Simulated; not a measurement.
**Energy ranking of YCl structures**

Computed with an electronic-structure code, DFT PBE, scalar-relativistic, plane waves, PAW. All cells share a 420 eV cutoff and Γ-centred k meshes spaced at most 0.3 Å⁻¹ (0.19 for metals, 2π included).

All energies are static (0 K, no zero-point motion). Larger cells and other orderings weren't all tried, so the list isn't exhaustive. For metals, differences of a few meV/atom aren't resolved. No dispersion correction is applied, so the spacing between layers, chains or molecules is poorly fixed, and with it the volume and density (YCl R-3m, YCl Cmcm). No run is spin-polarised.

| # | started from | space group | atoms | V (Å³/atom) | ΔE (meV/atom) | gap on mesh (eV) |
| --- | --- | --- | --- | --- | --- | --- |
| 1 | database cell | R-3m (No. 166) | 4 | 31.0 | 0 | 0.00 |
| 2 | CrB type, changed | Cmcm (No. 63) | 4 | 30.7 | 56 | 0.00 |
| 3 | nickel arsenide type, changed | P6_3/mmc (No. 194) | 4 | 22.4 | 169 | 0.00 |
| 4 | a random cell | P-6m2 (No. 187) | 2 | 22.9 | 171 | 0.10 |
| 5 | FeSi (B20) type, changed | P2_13 (No. 198) | 8 | 26.5 | 333 | 0.31 |
| 6 | a random cell | P4/mmm (No. 123) | 2 | 26.7 | 388 | 0.00 |
| 7 | zinc blende type | F-43m (No. 216) | 2 | 30.1 | 536 | 0.00 |
| 8 | NaTl (B32) type | Fd-3m (No. 227) | 4 | 29.2 | 1282 | 0.00 |

The lowest structure: Space group R-3m (No. 166), trigonal, a = 3.743 Å, c = 30.627 Å. Y has 3 Cl at 2.78 Å; Cl has 3 Y at 2.78 Å. Its energy against the elements is -1.50 eV/atom. Energies over the elements count from the lowest elemental structures computed at the same level (Cl₂ as a molecule), with no empirical corrections.

Space group R-3m:H (No. 166). a = 3.743 Å, b = 3.743 Å, c = 30.627 Å, α = 90.00°, β = 90.00°, γ = 120.00°
| atom | site | symmetry | x | y | z |
| --- | --- | --- | --- | --- | --- |
| Y | 6c | 3m | 0.0000 | 0.0000 | 0.2132 |
| Cl | 6c | 3m | 0.3333 | 0.6667 | 0.0630 |

The second: Space group Cmcm (No. 63), orthorhombic, a = 3.616 Å, b = 18.787 Å, c = 3.618 Å. Y is coordinated by 4 Cl at 2.90 Å; Cl has 4 Y at 2.90 Å.

Run times: 12 of the runs behind this (inputs of 2 to 8 atoms) took 5.9 s to 11 min of wall time each (median 31 s), on one thread of various Arm Neoverse and Intel Xeon processors (where recorded). Of these: PBE relaxation (2 atoms), 20 s; PBE cell relaxation (9 runs, 2 to 8 atoms), 13 s to 11 min each. Launch command of the longest: `dft run input.yaml --threads 1 --pin off --max-ram 2560MiB --backend cpu --events-out ev --progress --plain --runs-dir out`. The times give a sense of scale, and aren't a controlled comparison. Some hosts were shared, so the times are rough. The program was a development build.
